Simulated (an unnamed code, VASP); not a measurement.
# Si53SbC54 (Sb_Si): VASP beside the unnamed code

Aim: how closely do two programs agree when they are given the same cell, functional and k mesh? The cell is taken from a series of runs on this material, whose earlier steps may have relaxed, scaled, displaced or heated it; both programs get it as it stands.

Main program and level: unnamed code; plane waves, with VASP 6.6.1 beside it; r2SCAN.

## Step 1: The structure

The cell holds 108 atoms: 53 Si, 54 C and 1 Sb. Cell: a = 9.236 Å, b = 9.236 Å, c = 15.108 Å, α = 90.0°, β = 90.0°, γ = 120.0°. It derives from SiC (SiC (P6_3mc)). Nearest the centre at fractional (0.667, 0.667, 0.500): Sb108 at 0.00 Å, C88 at 2.05 Å, C82 at 2.06 Å, C106 at 2.06 Å, C103 at 2.06 Å, Si47 at 3.12 Å, Si17 at 3.12 Å, Si29 at 3.12 Å. The cell carries charge +1.

## Step 2: VASP: single point, r2SCAN

With cell and atoms fixed, the geometry can't cause a difference; cores, projectors, grids and the points listed under the comparison can.

Lines of VASP's logs that name or quote its potential files are left out.

INCAR reads:

```
SYSTEM = Si53SbC54
PREC = Accurate
ENCUT = 580
EDIFF = 1E-06
NELM = 120
ISMEAR = -1
SIGMA = 0.01
LREAL = Auto
ALGO = Normal
METAGGA = R2SCAN
LASPH = .TRUE.
NELECT = 432
NBANDS = 296
LORBIT = 11
LWAVE = .FALSE.
LCHARG = .FALSE.
ISIF = 2
ISYM = 0
GGA_COMPAT = .FALSE.
EFERMI = MIDGAP
LMIXTAU = .TRUE.
KPAR = 4
```

POSCAR reads:

```
Si53SbC54
1.0
    9.2359949282      0.0000000000      0.0000000000
   -4.6179974641      7.9986062370      0.0000000000
    0.0000000000      0.0000000000     15.1078644027
Si C Sb
53 54 1
Direct
    0.1117266657      0.2219464511      0.8335333340
    0.2222292984      0.1113169967      0.3323089150
[... 2 atom lines left out ...]
    0.0045648377      0.0056318067      0.4995459332
[... 2 atom lines left out ...]
    0.2216885956      0.4448774242      0.3324767892
    0.2220679466      0.4442906701      0.6670478366
[... 1 atom line left out ...]
    0.9996620397      0.3340502451      0.4994891940
[... 5 atom lines left out ...]
    0.0048552507      0.6674940172      0.4996437002
[... 8 atom lines left out ...]
    0.5528700096      0.4403020222      0.3294885333
    0.5538400784      0.4408627640      0.6704259475
[... 1 atom line left out ...]
    0.3281010643      0.3291671535      0.4995246486
[... 2 atom lines left out ...]
    0.5530824137      0.7804965613      0.3295400631
    0.5542377732      0.7794222171      0.6703959308
[... 1 atom line left out ...]
    0.3286438826      0.6669738906      0.4996749888
[... 2 atom lines left out ...]
    0.8887358932      0.1119095878      0.3324777250
    0.8893762920      0.1115945872      0.6670574101
[... 1 atom line left out ...]
    0.6667284749      0.0050687358      0.4996840939
[... 2 atom lines left out ...]
    0.8886725290      0.4449293979      0.3325230296
    0.8892623888      0.4443837739      0.6670232829
[... 1 atom line left out ...]
    0.6662205788      0.3288708881      0.4996271793
[... 2 atom lines left out ...]
    0.8932431411      0.7806794550      0.3294788642
    0.8928029213      0.7798326926      0.6704579863
[... 3 atom lines left out ...]
    0.9995210830      0.0006057074      0.3744987737
[... 2 atom lines left out ...]
    0.2227441474      0.1109995286      0.5425095227
[... 5 atom lines left out ...]
    0.2224208995      0.4449092053      0.5416885354
[... 2 atom lines left out ...]
    0.9995046205      0.6677020053      0.3745897210
    0.1135503659      0.8896808275      0.7100352726
[... 1 atom line left out ...]
    0.2228984909      0.7789193419      0.5425107352
[... 3 atom lines left out ...]
    0.4439872595      0.2201186252      0.7100372133
[... 1 atom line left out ...]
    0.5548237967      0.1108568015      0.5425142813
[... 2 atom lines left out ...]
    0.3329989131      0.3340704749      0.3744941084
    0.4447383798      0.5552834852      0.7084672302
    0.5548394712      0.4434977852      0.2062983246
    0.5448307950      0.4248275366      0.5457178208
[... 2 atom lines left out ...]
    0.3331888971      0.6675495388      0.3745913935
    0.4440958301      0.8895755145      0.7099644471
    0.5549444796      0.7786394271      0.2063415943
    0.5464870908      0.7872705940      0.5457788922
[... 2 atom lines left out ...]
    0.6660579292      0.0004244356      0.3745925428
[... 2 atom lines left out ...]
    0.8888204154      0.1113187584      0.5416967015
[... 2 atom lines left out ...]
    0.6659269063      0.3341239258      0.3745870463
    0.7782107686      0.5554381671      0.7083744205
[... 1 atom line left out ...]
    0.8885406437      0.4451950077      0.5416518399
[... 2 atom lines left out ...]
    0.6662310961      0.6672773733      0.3633565960
    0.7783734391      0.8889259813      0.7084709152
    0.8901050663      0.7787542245      0.2062953532
    0.9089565044      0.7889289851      0.5457665825
[... 1 atom line left out ...]
    0.6670823617      0.6667299563      0.4997757861
```

KPOINTS reads:

```
Points of the shifted mesh
8
Reciprocal
 0.2500000000  0.2500000000  0.2500000000 1
 0.2500000000  0.2500000000  0.7500000000 1
 0.2500000000  0.7500000000  0.2500000000 1
 0.2500000000  0.7500000000  0.7500000000 1
 0.7500000000  0.2500000000  0.2500000000 1
 0.7500000000  0.2500000000  0.7500000000 1
 0.7500000000  0.7500000000  0.2500000000 1
 0.7500000000  0.7500000000  0.7500000000 1
```

The projector-augmented-wave data sets are Si, C and Sb (PBE family, release 64).

On the command line:

```console
mpirun -np 8 vasp_std
```

Numbers of over 12 decimals in the logs are rounded to 6 here.

Output:

```text
[banner, memory and clock lines left out]
running    8 mpi-ranks, on    1 nodes
[...]
|                                                                             |
|           W    W    AA    RRRRR   N    N  II  N    N   GGGG   !!!           |
|           W    W   A  A   R    R  NN   N  II  NN   N  G    G  !!!           |
|           W    W  A    A  R    R  N N  N  II  N N  N  G       !!!           |
|           W WW W  AAAAAA  RRRRR   N  N N  II  N  N N  G  GGG   !            |
|           WW  WW  A    A  R   R   N   NN  II  N   NN  G    G                |
|           W    W  A    A  R    R  N    N  II  N    N   GGGG   !!!           |
|                                                                             |
|     For optimal performance we recommend to set                             |
|       NCORE = 2 up to number-of-cores-per-socket                            |
|     NCORE specifies how many cores store one orbital (NPAR=cpu/NCORE).      |
|     This setting can greatly improve the performance of VASP for DFT.       |
[...]
DAV:   5    -0.122852445755E+04   -0.14235E+00   -0.14213E+00  5816   0.193E+00BRMIX: very serious problems
 the old and the new charge density differ
 old charge density:   433.00000 new  432.00000
BRMIX: very serious problems
 the old and the new charge density differ
 old charge density:   433.00000 new  432.00000
BRMIX: very serious problems
 the old and the new charge density differ
 old charge density:   433.00000 new  432.00000
BRMIX: very serious problems
 the old and the new charge density differ
 old charge density:   433.00000 new  432.00000
    0.678E+01
DAV:   6    -0.112471210797E+04    0.10381E+03   -0.29599E+02  5376   0.234E+01    0.380E+01
DAV:   7    -0.106491160769E+04    0.59801E+02   -0.21558E+01  5848   0.827E+00    0.151E+01
DAV:   8    -0.111926484715E+04   -0.54353E+02   -0.14422E+01  4936   0.769E+00    0.109E+01
DAV:   9    -0.109188028634E+04    0.27385E+02   -0.40184E+00  5072   0.426E+00    0.515E+00
[...]
DAV:  25    -0.106646876558E+04    0.13944E-05   -0.13381E-06  2768   0.236E-03    0.680E-03
DAV:  26    -0.106646876847E+04   -0.28871E-05   -0.13124E-06  2752   0.246E-03    0.327E-03
DAV:  27    -0.106646876873E+04   -0.26870E-06   -0.75321E-07  2752   0.159E-03
   1 F= -.10664688E+04 E0= -.10664688E+04  d E =0.000000E+00
```

Parts of OUTCAR (step 2):

```text
  FREE ENERGIE OF THE ION-ELECTRON SYSTEM (eV)
  ---------------------------------------------------
  free  energy   TOTEN  =     -1066.4687687340 eV

  energy  without entropy=    -1066.4687687340  energy(sigma->0) =    -1066.46876873
```

The cell is charged against a uniform background. The PAW data sets were made with PBE, which is usual practice but a small mismatch for other functionals.

## Step 3: unnamed code: single point, r2SCAN

The unnamed code runs on its PAW soft_1 files.

The same cell, functional, mesh and smearing now go to the unnamed code.

input.yaml reads:

```yaml
crystal:
  checkpoint: "../qp1.relax.run"
  host: checkpoint
total_charge: 1
basis:
  ecutwfc: 500
  xc_grid: 2
hamiltonian:
  xc: r2scan
  pseudopotentials: { kind: paw, paw: { folder: soft_1 } }
kpoints:
  mp_grid: { grid: [2, 2, 2], shift: [0.5, 0.5, 0.5] }
scf:
  occupations: { method: fermi_dirac, width: 0.01 }
  max_iter: 60
output:
  forces: true
  eigenvalues: true
  charged_corrections:
    epsilon: [7.09, 7.09, 7.35]
    static_epsilon: [10.43, 10.43, 10.95]
    defect_position: [0.666667, 0.666667, 0.499722]
  eigenstates: { localisation: true }
  populations: true
  band_densities: [{ bands: [v1, v1] }, { bands: [c1, c1] }]
  write_density: true
  write_potential: true
  volumetric_format: npy
checkpoint:
  read: "../qp1.relax.run"
  write: "../qp1.point.run"
  compress: false
  write_wavefunctions: false
  write_every: 100000
```

On the command line:

```console
dft run input.yaml --threads 4 --pin off --max-ram 15073MiB --backend cpu --events-out ev --progress --plain --runs-dir out
```

Output:

```text
crystal.checkpoint: the structure is that of <dir>, a `relax` run, at its step 5: its result, under r2scan at a charge of 1 e; 108 atoms read, 0 with a starting moment; crystal.structure_sha256 for this input is
Engine: dft, aarch64-unknown-linux-gnu
Pseudopotentials: kind: paw
Pseudopotential: Si, paw, valence charge 4, recommended cutoff 500 eV (meta_gga), soft_1/Si.paw
Pseudopotential: C, paw, valence charge 4, recommended cutoff 500 eV (meta_gga), soft_1/C.paw
Pseudopotential: Sb, paw, valence charge 15, recommended cutoff 500 eV (meta_gga), soft_1/Sb.paw
Functional definition: r2SCAN
  parameter k0 = 0.174
  parameter k1 = 0.065
  parameter a1 = 4.9479
  exchange = r2scan_x(k0 = k0, k1 = k1, a1 = a1)
  correlation = r2scan_c
Crystal: 108 atoms, lattice volume = 1116.095 Å³
Basis set: ecut = 500 eV, 28399 PW (Γ), exchange–correlation on 144×144×240 points (8 copies of the dense FFT grid, shifted against one another)
Bands: 329, of which v1, the nominal top of the filled ones, is band 221 counted from 1 (220 counted from 0)
Symmetry: 1 space group operations
Space group: P1 (ITA 1), of the structure as read, at distance tolerance 1.0e-4 Å
k-points: 4 of 8 (time reversal used)
Non-local potential: Si, projectors of the file, l = 0: 2, l = 1: 2, l = 2: 1
Non-local potential: C, projectors of the file, l = 0: 2, l = 1: 2, l = 2: 1
Non-local potential: Sb, projectors of the file, l = 0: 2, l = 1: 2, l = 2: 2, l = 3: 1
PAW form: soft (Blöchl's): semilocal exchange-correlation on the pseudo side does not see the compensation charge
PAW frozen core: Si, regenerated for the run's functional (the file was generated under x = pbe(κ = 0.804, μ = 0.219515), c = pbe(β = 0.066725))
PAW frozen core: C, regenerated for the run's functional (the file was generated under x = pbe(κ = 0.804, μ = 0.219515), c = pbe(β = 0.066725))
PAW frozen core: Sb, regenerated for the run's functional (the file was generated under x = pbe(κ = 0.804, μ = 0.219515), c = pbe(β = 0.066725))
PAW one-centre angular grid: Si, 302 points (default); XC on 160 Gauss nodes
PAW one-centre angular grid: C, 302 points (default); XC on 219 of its mesh's 2255 points in the sphere
PAW one-centre angular grid: Sb, 590 points (default); XC on 160 Gauss nodes
Initial density: read from a saved state, or passed on in memory by an earlier SCF of this step, an earlier step, the calling program or the single point that the run made first
Initial wavefunctions: pseudopotential atomic-orbital guess — the wavefunctions supplied were not used: k-point sampling differs
Functional: x = r2scan, c = r2scan; τ floored in thin density (d = 2e-4 eV/Å³)
iter 1 solved again at ethr=1.71e-5 eV; its pass at ethr=3.10e-3 eV (dr2=7.55e-2 eV) is discarded
SCF iter   1: F=—  HF=-53999.232706 eV  |F-HF|=—  |Δ(HF+E_count)|=         —  Δρ=3.09e-3  dr2=7.30e-2  dr2_τ=4.79e-3  ethr=1.71e-5  ⟨swp⟩=9.2  Hψ=10016  notcnv=0
preconditioner: auto → Resta (q_TF=auto, 2.338 Å⁻¹)  ε∞=4.3  [insulator: Δε(μ)=2.587 eV  Ē_g=12.758 eV  σ=0.010 eV  W_gap=1.00  n_scr=244 (ndim 8)  ℏωp=23.1 eV  f_vac=0.000  D(μ)=0.00/eV (n_scr^D=0)  ε∞_Penn≈4.3]
SCF iter   2: F=—  HF=-53999.235863 eV  |F-HF|=—  |Δ(HF+E_count)|=   3.16e-3  Δρ=1.68e-3  dr2=1.79e-2  dr2_τ=5.50e-4  ethr=1.65e-5  ⟨swp⟩=4.5  Hψ=2190  notcnv=0  defer=2
SCF iter   3: F=—  HF=-53999.241080 eV  |F-HF|=—  |Δ(HF+E_count)|=   5.22e-3  Δρ=3.69e-4  dr2=1.02e-3  dr2_τ=7.48e-5  ethr=4.05e-6  ⟨swp⟩=4.2  Hψ=2398  notcnv=0  defer=1
SCF iter   4: F=—  HF=-53999.241566 eV  |F-HF|=—  |Δ(HF+E_count)|=   4.86e-4  Δρ=4.42e-5  dr2=1.48e-5  dr2_τ=5.52e-7  ethr=2.30e-7  ⟨swp⟩=2.8  Hψ=2206  notcnv=0
SCF iter   5: F=—  HF=-53999.241076 eV  |F-HF|=—  |Δ(HF+E_count)|=   4.90e-4  Δρ=8.24e-6  dr2=8.34e-7  dr2_τ=9.24e-8  ethr=3.34e-9  ⟨swp⟩=2.0  Hψ=2200  notcnv=0
SCF iter   6: F=-53999.241076 eV  HF=-53999.241076 eV  |F-HF|=1.34e-8  |Δ(HF+E_count)|=   2.89e-8  Δρ=2.25e-6  dr2=5.59e-8  dr2_τ=5.36e-9  ethr=2.26e-11  ⟨swp⟩=15.2  Hψ=10558  notcnv=0
SCF 1 converged in 6 iterations: F = -53999.241076 eV  dr2 = 5.59e-8
  greatest PAW one-centre occupation: 0.995 electrons in one spin orbital (limit 2), on the Sb atom at site 100 (counted from 0), in its partial waves of l = 2
SCF converged after 6 iterations
Free energy (F): -53999.241076 eV
Harris-Foulkes:  -53999.241076 eV  (|F-HF|=1.34e-8)
Internal energy: -53999.241076 eV  (E = F + TS)
E sigma→0 (E₀):  -53999.241076 eV
Fermi energy:    10.866458 eV
--- Per-component energies (eV) ---
  E_band       = 1243.739294
  E_kinetic    = 7343.928741
  E_local      = -7185.045164  (includes V_loc(G=0)·N_el)
  E_nonlocal   = 2747.325773
  E_hartree    = 2658.964707
  E_xc         = -5510.022235
  E_vxc        = -6397.298381  (∫ρ·V_xc dr)
  E_paw        = -37528.991619  (= ΣΔE_a)
  E_vpaw       = -881.423308  (= ΣTr[D̂ρ^β])
[...]
k-point 3: bands = [... 217 lower, 9.0891, 9.3079, 9.3799, 9.5705, 12.2108, 12.3367, 12.7976, 12.8521, ... 104 higher]
--- Löwdin populations: 108 sites ---
  site symbol       q [e]
     0     Si      2.9249
     1     Si      2.9280
     2     Si      2.9340
     3     Si      2.9404
     4     Si      2.9434
     5     Si      2.9381
     6      C      4.9818
     7      C      4.9817
     8      C      4.9669
     9      C      4.9677
    10      C      4.9755
    11      C      4.9696
    12     Si      2.9250
    13     Si      2.9289
    14     Si      2.9416
    15     Si      2.9405
    16     Si      2.9446
    17     Si      2.9393
    18      C      4.9808
    19      C      4.9807
    20      C      4.9668
    21      C      4.9672
    22      C      4.9705
    23      C      4.9696
[...]
100     Sb     13.4353
   101     Si      2.9381
   102      C      4.9815
   103      C      4.9824
   104      C      4.9695
   105      C      4.9701
   106      C      4.9791
   107      C      4.9701
  spilling = 0.009879 (of n_electrons = 442.000000)
--- Band densities, each state counted as filled ---
  window                                       electrons  max residual (eV)  cut levels
  bands: [v1, v1]                               2.000000             3.1e-9           0
  bands: [c1, c1]                               2.000000             3.6e-4           0
```

Run time: 4.2 min. Hardware: 4 threads of Arm Neoverse V1, shared host; peak memory 8.1 GiB.

The column dr2 measures how far the density is from self-consistency, as an energy; F and HF (Harris–Foulkes) agree once it is small.

## Step 4: Comparison

Known differences besides the potentials themselves: VASP keeps PBE cores, the unnamed code makes them for the functional; the cutoff is 500 eV in the unnamed code and 580 eV in VASP (PREC = Accurate, projectors in real space). Total energies have different zeros and are not compared.

Compared:

```tsv
quantity	unnamed code	VASP	difference
gap on the k mesh (eV)	2.584	2.596	-0.012
```

Forces on 7 of the 108 atoms, those with the largest forces and the largest differences (eV/Å; atoms numbered as in POSCAR):

```tsv
atom	unnamed code x, y, z	VASP x, y, z
Si5	0.087, 0.030, 0.039	0.089, 0.016, 0.045
Si29	0.017, -0.092, 0.042	0.027, -0.093, 0.050
C58	-0.064, 0.036, -0.053	-0.067, 0.038, -0.055
C82	0.132, 0.146, 0.027	0.132, 0.038, 0.065
C88	-0.070, 0.035, -0.015	-0.165, 0.090, 0.024
C103	0.074, -0.033, -0.071	0.073, -0.032, -0.184
C106	-0.063, -0.191, 0.018	0.031, -0.137, 0.056
```

The forces differ by 13 meV/Å r.m.s., which is 31.9 % of the r.m.s. force of 0.041 eV/Å (both taken over all components). A gap on the mesh is an upper bound, since the band edges may lie between its points. The cell carries a charge of +1 e against a uniform background, so its pressure also hangs on how the neutralising background is counted, and in a defect's cell a gap may be the spacing between its levels.

## Step 5: What came out

```yaml
r_m_s_force_difference_single_point_r2scan: 13 meV/Å
```

In words: The r.m.s. force difference is 13 meV/Å (single point, r2SCAN), beyond the 12 meV/Å picked in this series as the mark of a large difference. The data sets hold unlike numbers of valence electrons (442 in the unnamed code and 432 in VASP), so part of the differences may come from the potentials. What causes the difference of the single point, r2SCAN pair stays open here. Such differences can come from data sets, numerical settings and the points named under the comparisons, not from the functional's error against experiment.

[Lines on the potential files, build, host, timing and source positions are cut from VASP's logs without a mark.]

[Logs are printed without paths, hosts, clocks, repeated set-up lines and the standing remarks that a program may print on its own settings, such as how far it seeks lower states.]

[Hosts, paths, dates, database ids (printed as entryN), source tags and the programs' standing remarks are cut or masked in the printed files.]

[VASP runs that did not converge can be left out without a line of their own.]
